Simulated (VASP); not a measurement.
# TiS (P-6m2) in VASP: further runs

The runs below take TiS through single point, with PBE0(alpha).

Everything below comes from runs of VASP 6.6.1. Logs are shortened: lines on timing, memory, paths and dates and some standing lists are left out, and cuts for length are marked.

## Step 1: The structure

The structure is hexagonal, space group P-6m2 (No. 187). The conventional cell has a = 3.267 Å, b = 3.267 Å, c = 3.217 Å, α = 90.00°, β = 90.00°, γ = 120.00°. Ti (site symmetry -6m2) has 6 S at 2.48 Å as nearest neighbours. Around S (site symmetry -6m2) lie 6 Ti at 2.48 Å.

The cell comes from a database or a generator and needn't be the stable form of this composition.

## Step 2: Single point, PBE0(alpha)

File POSCAR:

```
TiS
1.0
    3.2671707815      0.0000000000      0.0000000000
   -1.6335853908      2.8294528953      0.0000000000
    0.0000000000      0.0000000000      3.2170621100
Ti S
1 1
Direct
    0.6666666667      0.3333333333      0.0000000000
    0.0000000000      0.0000000000      0.5000000000
```

File INCAR.step1:

```
SYSTEM = TiS
PREC = Accurate
ENCUT = 520
EDIFF = 1E-5
ISMEAR = -1
SIGMA = 0.05
LREAL = .FALSE.
LASPH = .TRUE.
NELM = 60
ALGO = Normal
ISIF = 2
LWAVE = .TRUE.
LCHARG = .FALSE.
NBANDS = 16
GGA = PE
```

File INCAR.step2:

```
SYSTEM = TiS
PREC = Accurate
ENCUT = 520
EDIFF = 1E-6
ISMEAR = -1
SIGMA = 0.05
LREAL = .FALSE.
LASPH = .TRUE.
NELM = 60
ALGO = Normal
ISIF = 2
LWAVE = .FALSE.
LCHARG = .FALSE.
GGA = PE
LHFCALC = .TRUE.
AEXX = 0.05
PRECFOCK = Fast
HFRCUT = -1
NBANDS = 16
ISTART = 1
```

File KPOINTS:

```
Automatic mesh
0
G
  5 5 4
  0 0 0
```

Potentials or basis: VASP PAW PBE potentials, release 64 (Ti_sv, S).

Started as:

```console
cat potpaw_PBE.64/Ti_sv/POTCAR potpaw_PBE.64/S/POTCAR > POTCAR
cp INCAR.step1 INCAR
mpirun -np 1 vasp_std > vasp.out
cp INCAR.step2 INCAR
mpirun -np 1 vasp_std > vasp.out
```

OUTCAR:

```text
SYSTEM = TiS
   PREC = Accurate
   ENCUT = 520
   EDIFF = 1E-6
   ISMEAR = -1
   LREAL = .FALSE.
   LASPH = .TRUE.
   NELM = 60
   ISIF = 2
   GGA = PE
   LHFCALC = .TRUE.
   AEXX = 0.05
   PRECFOCK = Fast
   ISTART = 1

 ion  position               nearest neighbor table
   1  0.667  0.333  0.000-   2 2.48   2 2.48   2 2.48   2 2.48   2 2.48   2 2.48
   2  0.000  0.000  0.500-   1 2.48   1 2.48   1 2.48   1 2.48   1 2.48   1 2.48

  LATTYP: Found a hexagonal cell.
 ALAT       =     3.2671707815
 C/A-ratio  =     0.9846629776

  Lattice vectors:

 A1 = (   3.2671707815,   0.0000000000,   0.0000000000)
 A2 = (  -1.6335853908,   2.8294528953,   0.0000000000)
 A3 = (   0.0000000000,   0.0000000000,   3.2170621100)

Analysis of symmetry for initial positions (statically):
=====================================================================
 Subroutine PRICEL returns:
 Original cell was already a primitive cell.

 Routine SETGRP: Setting up the symmetry group for a
 hexagonal supercell.

 Subroutine GETGRP returns: Found 12 space group operations
 (whereof 12 operations were pure point group operations)
 out of a pool of 24 trial point group operations.

The static configuration has the point symmetry D_3h.

Analysis of symmetry for dynamics (positions and initial velocities):
=====================================================================
 Subroutine PRICEL returns:
 Original cell was already a primitive cell.

 Routine SETGRP: Setting up the symmetry group for a
 hexagonal supercell.

 Subroutine GETGRP returns: Found 12 space group operations
 (whereof 12 operations were pure point group operations)
 out of a pool of 24 trial point group operations.

The dynamic configuration has the point symmetry D_3h.

 Subroutine INISYM returns: Found 12 space group operations
 (whereof 12 operations are pure point group operations),
 and found     1 'primitive' translations

----------------------------------------------------------------------------------------

                                     Primitive cell

  volume of cell :      29.7395

  direct lattice vectors                    reciprocal lattice vectors
     3.267170781  0.000000000  0.000000000     0.306075215  0.176712608  0.000000000
    -1.633585391  2.829452895  0.000000000     0.000000000  0.353425216  0.000000000
     0.000000000  0.000000000  3.217062110     0.000000000  0.000000000  0.310842615

  length of vectors
     3.267170781  3.267170782  3.217062110     0.353425216  0.353425216  0.310842615

  position of ions in fractional coordinates (direct lattice)
     0.666666667  0.333333333  0.000000000
     0.000000000  0.000000000  0.500000000

  ion indices of the primitive-cell ions
   primitive index   ion index
                 1           1
                 2           2

----------------------------------------------------------------------------------------

 KPOINTS: Automatic mesh

Automatic generation of k-mesh.
 Grid dimensions read from file:
 generate k-points for:    5    5    4

 Generating k-lattice:

  Cartesian coordinates                     Fractional coordinates (reciprocal lattice)
     0.061215043  0.035342522  0.000000000     0.200000000  0.000000000  0.000000000
     0.000000000  0.070685043  0.000000000     0.000000000  0.200000000  0.000000000
     0.000000000  0.000000000  0.077710654     0.000000000  0.000000000  0.250000000

  Length of vectors
     0.070685043  0.070685043  0.077710654

  Shift w.r.t. Gamma in fractional coordinates (k-lattice)
     0.000000000  0.000000000  0.000000000

 Subroutine IBZKPT returns following result:
 ===========================================

 Found     15 irreducible k-points:

 Following reciprocal coordinates:
            Coordinates               Weight
  0.000000  0.000000  0.000000      1.000000
  0.200000 -0.000000  0.000000      6.000000
  0.400000  0.000000  0.000000      6.000000
  0.200000  0.200000  0.000000      6.000000
  0.400000  0.200000  0.000000      6.000000
  0.000000  0.000000  0.250000      2.000000
  0.200000 -0.000000  0.250000     12.000000
  0.400000  0.000000  0.250000     12.000000
  0.200000  0.200000  0.250000     12.000000
  0.400000  0.200000  0.250000     12.000000
  0.000000  0.000000  0.500000      1.000000
  0.200000 -0.000000  0.500000      6.000000
  0.400000  0.000000  0.500000      6.000000
  0.200000  0.200000  0.500000      6.000000
  0.400000  0.200000  0.500000      6.000000
   k-points           NKPTS =     15   k-points in BZ     NKDIM =    100   number of bands    NBANDS=     16
   number of dos      NEDOS =    301   number of ions     NIONS =      2
   total plane-waves  NPLWV =  13824
   dimension x,y,z NGX =    24 NGY =   24 NGZ =   24
   dimension x,y,z NGXF=    48 NGYF=   48 NGZF=   48
   ions per type =               1   1
   NGX,Y,Z   is equivalent  to a cutoff of  12.21, 12.21, 12.40 a.u.
   NGXF,Y,Z  is equivalent  to a cutoff of  24.42, 24.42, 24.80 a.u.
 SYSTEM =  TiS
   PREC   = accura    normal or accurate (medium, high low for compatibility)
   ISTART =      1    job   : 0-new  1-cont  2-samecut
   ICHARG =      0    charge: 1-file 2-atom 10-const
   ISPIN  =      1    spin polarized calculation?
   LNONCOLLINEAR =      F non collinear calculations
   LSORBIT =      F    spin-orbit coupling
   LASPH  =      T    aspherical Exc in radial PAW
   ENCUT  =  520.0 eV  38.22 Ry    6.18 a.u.   6.07  6.07  5.98*2*pi/ulx,y,z
   NELM   =     60;   NELMIN=  2; NELMDL=  0     # of ELM steps
   EDIFF  = 0.1E-05   stopping-criterion for ELM
   LREAL  =      F    real-space projection
   EDIFFG = 0.1E-04   stopping-criterion for IOM
   NSW    =      0    number of steps for IOM
   IBRION =     -1    ionic relax: 0-MD 1-quasi-New 2-CG
   NFREE  =      0    steps in history (QN), initial steepest desc. (CG)
   ISIF   =      2    stress and relaxation
   ISYM   =      3    0-nonsym 1-usesym 2-fastsym
   POTIM  = 0.5000    time-step for ionic-motion
   TEBEG  =    0.0;   TEEND  =   0.0 temperature during run
   PSTRESS=    0.0 pullay stress
   NELECT =      18.0000    total number of electrons
   NUPDOWN=      -1.0000    fix difference up-down
   EMIN   =  10.00;   EMAX   =-10.00  energy-range for DOS
   EFERMI =   0.00;   METHOD = LEGACY
   ISMEAR =    -1;   SIGMA  =   0.05  broadening in eV -4-tet -1-fermi 0-gaus
   EFERMI_NEDOS =   21; number of points for ismear=-14 and -15
   IALGO  =     38    algorithm
   IMIX   =      1    mixing-type and parameters
     AMIX     =   0.40;   BMIX     =  1.00
     AMIX_MAG =   1.60;   BMIX_MAG =  1.00
  volume/ion in A,a.u.               =      14.87       100.35
  Fermi-wavevector in a.u.,A,eV,Ry     =   1.384802  2.616897 26.091582  1.917677
  Thomas-Fermi vector in A             =   2.509272
   LORBIT       =      0    0 simple, 1 ext, 2 COOP (PROOUT), +10 PAW based schemes
   GGA     = PE    functional components
   LHFCALC =     T    Hartree Fock is set to
   PRECFOCK=fast      Normal, Fast or Accurate (Low or Medium for compatibility)
   ENCUT4O =  -1.0   cutoff for four orbital integrals eV
   NKREDX  =     1    reduce k-point grid by
   NKREDY  =     1    reduce k-point grid by
   NKREDZ  =     1    reduce k-point grid by
   AEXX    =    0.0500 exact exchange contribution
   HFSCREEN=    0.0000 screening length (either q_TF or 0.3 A-1)
   HFSCREENC=   0.0000 screening length for correlation (either q_TF or 0.3 A-1)
   ENCUTFOCK=  -1.0 apply spherical cutoff to Coloumb kernel
   IVDW    =     0    specifies the selected vdW correction
   LEPSILON=     F    determine dielectric tensor
   LRPA    =     F    only Hartree local field effects (RPA)
 non-spin polarized calculation
  energy-cutoff  :      520.00
  volume of cell :       29.74
 maximum number of plane-waves:       812
  NGX = 14; NGY = 14; NGZ = 14

 number of electron      17.9999995 magnetization

 Free energy of the ion-electron system (eV)
  ---------------------------------------------------
  ext. energy  EPLUGINS =         0.00000000
  ---------------------------------------------------
  free energy    TOTEN  =       -15.79339105 eV

  energy without entropy =      -15.79093702  energy(sigma->0) =      -15.79216404

 E-fermi :  10.0095     XC(G=0): -11.2356

 val. band max:        9.7640991380   @ k =   0.0000   0.0000   0.5000
 cond. band min:      10.0328965068   @ k =   0.0000   0.0000   0.2500
 fundamental gap:      0.2687973688
 Fermi energy:        10.0094501885

 k-point     1 :       0.0000    0.0000    0.0000
  band No.  band energies     occupation
      1     -48.4920      2.00000
      2     -24.4865      2.00000
      3     -24.3053      2.00000
      4     -24.3053      2.00000
      5      -6.3872      2.00000
      6       6.4817      2.00000
[... 8 lines left out ...]
     15      17.9346      0.00000
     16      18.5280      0.00000

 k-point     2 :       0.2000   -0.0000    0.0000
  band No.  band energies     occupation
      1     -48.4844      2.00000
      2     -24.4756      2.00000
      3     -24.3785      2.00000
      4     -24.3206      2.00000
      5      -5.8850      2.00000
      6       4.6753      2.00000
[... 8 lines left out ...]
     15      17.7430      0.00000
     16      19.4232      0.00000

 k-point     3 :       0.4000    0.0000    0.0000
  band No.  band energies     occupation
      1     -48.4719      2.00000
      2     -24.4964      2.00000
      3     -24.4592      2.00000
      4     -24.3478      2.00000
      5      -4.8628      2.00000
      6       2.4288      2.00000
[... 8 lines left out ...]
     15      18.0610      0.00000
     16      20.2180      0.00000
[... 191 lines left out ...]
 k-point    14 :       0.2000    0.2000    0.5000
  band No.  band energies     occupation
      1     -48.4608      2.00000
      2     -24.6367      2.00000
      3     -24.4247      2.00000
      4     -24.3405      2.00000
      5      -4.3406      2.00000
      6       2.9076      2.00000
[... 8 lines left out ...]
     15      17.3405      0.00000
     16      17.9687      0.00000

 k-point    15 :       0.4000    0.2000    0.5000
  band No.  band energies     occupation
      1     -48.4541      2.00000
      2     -24.6218      2.00000
      3     -24.4584      2.00000
      4     -24.3743      2.00000
      5      -4.0596      2.00000
      6       3.2570      2.00000
[... 8 lines left out ...]
     15      15.7052      0.00000
     16      17.7975      0.00000

------------------------ aborting loop because EDIFF is reached ----------------------------------------

  FORCE on cell =-STRESS in cart. coord.  units (eV):
  Direction    XX          YY          ZZ          XY          YZ          ZX
  --------------------------------------------------------------------------------------
  -------------------------------------------------------------------------------------
  Total       -0.0736164     -0.0736164     -0.2240844      0.0000000     -0.0000000     -0.0000000
  in kB       -3.9659892     -3.9659892    -12.0722566      0.0000000     -0.0000000     -0.0000000
  external PRESSURE =      -6.6680783 kB  Pullay stress =       0.0000000 kB

 VOLUME and BASIS-vectors are now :
 -----------------------------------------------------------------------------
  energy-cutoff  :      520.00
  volume of cell :       29.74
      direct lattice vectors                 reciprocal lattice vectors
     3.267170781  0.000000000  0.000000000     0.306075215  0.176712608  0.000000000
    -1.633585391  2.829452895  0.000000000     0.000000000  0.353425216  0.000000000
     0.000000000  0.000000000  3.217062110     0.000000000  0.000000000  0.310842615

 POSITION                                       TOTAL-FORCE (eV/Angst)
 -----------------------------------------------------------------------------------
      1.63359      0.94315      0.00000        -0.000000     -0.000000      0.000000
      0.00000      0.00000      1.60853         0.000000      0.000000      0.000000
 -----------------------------------------------------------------------------------
    total drift:                               -0.000001      0.000023     -0.000001

  FREE ENERGIE OF THE ION-ELECTRON SYSTEM (eV)
  ---------------------------------------------------
  free  energy   TOTEN  =       -15.7933910521 eV

  energy  without entropy=      -15.7909370239  energy(sigma->0) =      -15.79216404
```

It took 2.5 min on 1 thread of AMD EPYC 9R45 (Zen 5), shared host; peak memory 0.11 GiB.

Results:

```yaml
Free_energy: -15.7934 eV
Pressure: -0.7 GPa
Band_gap_on_the_k_mesh: none (metal or under the smearing width)
```

Stress tensor (GPa, compression positive):
```
-0.40  0.00  0.00
 0.00 -0.40  0.00
 0.00  0.00 -1.21
```

Levels at points of the mesh, in eV from the Fermi level:
| k point | band 6 | band 7 | band 8 | band 9 | band 10 | band 11 | band 12 | band 13 |
| --- | --- | --- | --- | --- | --- | --- | --- | --- |
| (0.00, 0.00, 0.00) | -3.53 | -3.53 | -3.10 | -2.47 | 1.35 | 1.35 | 2.63 | 2.63 |
| (0.00, 0.00, 0.50) | -8.40 | -2.95 | -2.95 | -0.25 | -0.25 | 1.68 | 1.88 | 1.88 |

Caveat: the k mesh is coarse (spacing up to 0.49 Å⁻¹), so the values aren't converged, least of all with exact exchange; the PAW data sets were made with another functional, which shifts forces and pressure a little.

## Step 3: Single point, PBE0(alpha)

POSCAR is that of step 2.

INCAR.step1 is that of step 2.

Edit INCAR.step2 of step 2 so:

```diff
@@ -15,3 +15,3 @@
 LHFCALC = .TRUE.
-AEXX = 0.05
+AEXX = 0.1
 PRECFOCK = Fast
```

KPOINTS is that of step 2.

Potentials or basis: VASP PAW PBE potentials, release 64 (Ti_sv, S).

Started as:

```console
cat potpaw_PBE.64/Ti_sv/POTCAR potpaw_PBE.64/S/POTCAR > POTCAR
cp INCAR.step1 INCAR
mpirun -np 1 vasp_std > vasp.out
cp INCAR.step2 INCAR
mpirun -np 1 vasp_std > vasp.out
```

It took 3.7 min on 1 thread of AMD EPYC 9R45 (Zen 5), shared host; peak memory 0.11 GiB.

It converged, with:

| Property | Result |
| --- | --- |
| Free energy | -16.6986 eV |
| Pressure | -1.7 GPa |
| Band gap on the k mesh | none (metal or under the smearing width) |

Stress tensor (GPa, compression positive):
```
-1.38  0.00  0.00
 0.00 -1.38  0.00
 0.00  0.00 -2.22
```

Levels at points of the mesh, in eV from the Fermi level:
```csv
k point,band 5,band 6,band 7,band 8,band 9,band 10,band 11,band 12,band 13,band 14
"(0.00, 0.00, 0.00)",-16.90,-3.76,-3.76,-3.32,-2.66,1.55,1.55,2.80,2.80,4.00
"(0.00, 0.00, 0.50)",-15.42,-8.76,-3.13,-3.13,-0.30,-0.30,1.81,2.06,2.06,6.72
```

Caveat: the k mesh is coarse (spacing up to 0.49 Å⁻¹), so the values aren't converged, least of all with exact exchange; the PAW data sets were made with another functional, which shifts forces and pressure a little.

## Step 4: Single point, PBE0(alpha)

POSCAR is that of step 3.

INCAR.step1 is that of step 3.

Edit INCAR.step2 of step 3 so:

```diff
@@ -15,3 +15,3 @@
 LHFCALC = .TRUE.
-AEXX = 0.1
+AEXX = 0.15
 PRECFOCK = Fast
```

KPOINTS is that of step 3.

Potentials or basis: VASP PAW PBE potentials, release 64 (Ti_sv, S).

Started as:

```console
cat potpaw_PBE.64/Ti_sv/POTCAR potpaw_PBE.64/S/POTCAR > POTCAR
cp INCAR.step1 INCAR
mpirun -np 1 vasp_std > vasp.out
cp INCAR.step2 INCAR
mpirun -np 1 vasp_std > vasp.out
```

OUTCAR:

```text
SYSTEM = TiS
   PREC = Accurate
   ENCUT = 520
   EDIFF = 1E-6
   ISMEAR = -1
   LREAL = .FALSE.
   LASPH = .TRUE.
   NELM = 60
   ISIF = 2
   GGA = PE
   LHFCALC = .TRUE.
   AEXX = 0.15
   PRECFOCK = Fast
   ISTART = 1

 ion  position               nearest neighbor table
   1  0.667  0.333  0.000-   2 2.48   2 2.48   2 2.48   2 2.48   2 2.48   2 2.48
   2  0.000  0.000  0.500-   1 2.48   1 2.48   1 2.48   1 2.48   1 2.48   1 2.48

  LATTYP: Found a hexagonal cell.
[... 471 lines left out ...]
     16      18.2393      0.00000

------------------------ aborting loop because EDIFF is reached ----------------------------------------

  FORCE on cell =-STRESS in cart. coord.  units (eV):
  Direction    XX          YY          ZZ          XY          YZ          ZX
  --------------------------------------------------------------------------------------
  -------------------------------------------------------------------------------------
  Total       -0.4321787     -0.4321787     -0.6240244      0.0000000      0.0000000     -0.0000000
  in kB      -23.2830652    -23.2830652    -33.6185065      0.0000000      0.0000000     -0.0000000
  external PRESSURE =     -26.7282123 kB  Pullay stress =       0.0000000 kB

 VOLUME and BASIS-vectors are now :
 -----------------------------------------------------------------------------
  energy-cutoff  :      520.00
  volume of cell :       29.74
      direct lattice vectors                 reciprocal lattice vectors
     3.267170781  0.000000000  0.000000000     0.306075215  0.176712608  0.000000000
    -1.633585391  2.829452895  0.000000000     0.000000000  0.353425216  0.000000000
     0.000000000  0.000000000  3.217062110     0.000000000  0.000000000  0.310842615

 POSITION                                       TOTAL-FORCE (eV/Angst)
 -----------------------------------------------------------------------------------
      1.63359      0.94315      0.00000        -0.000000      0.000000      0.000000
      0.00000      0.00000      1.60853         0.000000     -0.000000      0.000000
 -----------------------------------------------------------------------------------
    total drift:                               -0.000001      0.000005     -0.000000

  FREE ENERGIE OF THE ION-ELECTRON SYSTEM (eV)
  ---------------------------------------------------
  free  energy   TOTEN  =       -17.6127215103 eV

  energy  without entropy=      -17.6112973782  energy(sigma->0) =      -17.61200944
```

Wall time 3.9 min (1 thread of AMD EPYC 9R45 (Zen 5), shared host); peak memory 0.11 GiB.

What came out:

* Free energy: -17.6127 eV
* Pressure: -2.7 GPa
* Band gap on the k mesh: none (metal or under the smearing width)

Caveat: the k mesh is coarse (spacing up to 0.49 Å⁻¹), so the values aren't converged, least of all with exact exchange; the PAW data sets were made with another functional, which shifts forces and pressure a little.

## Step 5: Single point, PBE0(alpha)

POSCAR is that of step 4.

INCAR.step1 is that of step 4.

Edit INCAR.step2 of step 4 so:

```diff
@@ -15,3 +15,3 @@
 LHFCALC = .TRUE.
-AEXX = 0.15
+AEXX = 0.2
 PRECFOCK = Fast
```

KPOINTS is that of step 4.

Started as:

```console
cat potpaw_PBE.64/Ti_sv/POTCAR potpaw_PBE.64/S/POTCAR > POTCAR
cp INCAR.step1 INCAR
mpirun -np 1 vasp_std > vasp.out
cp INCAR.step2 INCAR
mpirun -np 1 vasp_std > vasp.out
```

It took 3.9 min on 1 thread of AMD EPYC 9R45 (Zen 5), shared host; peak memory 0.11 GiB.

The run converged. Its results:

```
Free energy            : -18.5353 eV
Pressure               : -3.7 GPa
Band gap on the k mesh : none (metal or under the smearing width)
```

Stress tensor (GPa, compression positive):
```
-3.26  0.00  0.00
 0.00 -3.26  0.00
 0.00  0.00 -4.49
```

Levels at points of the mesh, in eV from the Fermi level:
| k point | band 7 | band 8 | band 9 | band 10 | band 11 | band 12 |
| --- | --- | --- | --- | --- | --- | --- |
| (0.00, 0.00, 0.00) | -4.19 | -3.74 | -3.02 | 1.99 | 1.99 | 3.16 |
| (0.00, 0.00, 0.50) | -3.48 | -3.48 | -0.36 | -0.36 | 2.10 | 2.45 |

Caveat: the k mesh is coarse (spacing up to 0.49 Å⁻¹), so the values aren't converged, least of all with exact exchange; the PAW data sets were made with another functional, which shifts forces and pressure a little.

## Step 6: Summary

```csv
share of exact exchange,gap on the mesh (eV),pressure (GPa)
0.05,none,-0.7
0.1,none,-1.7
0.15,none,-2.7
0.2,none,-3.7
```

Alike in all rows: task single point; level PBE0(alpha); potentials or basis VASP PAW PBE potentials, release 64 (Ti_sv, S); no spin polarisation; cell as given; k mesh 5 × 5 × 4; cutoff (eV) 520; smearing fermi-dirac 0.05 eV; the mesh is coarse, so values aren't converged.

Caveats: all runs use coarse meshes; the PAW data sets were made with another functional, which shifts forces and pressure a little.

Total energies depend on the potentials used, so only differences within one code and one set of settings carry meaning.
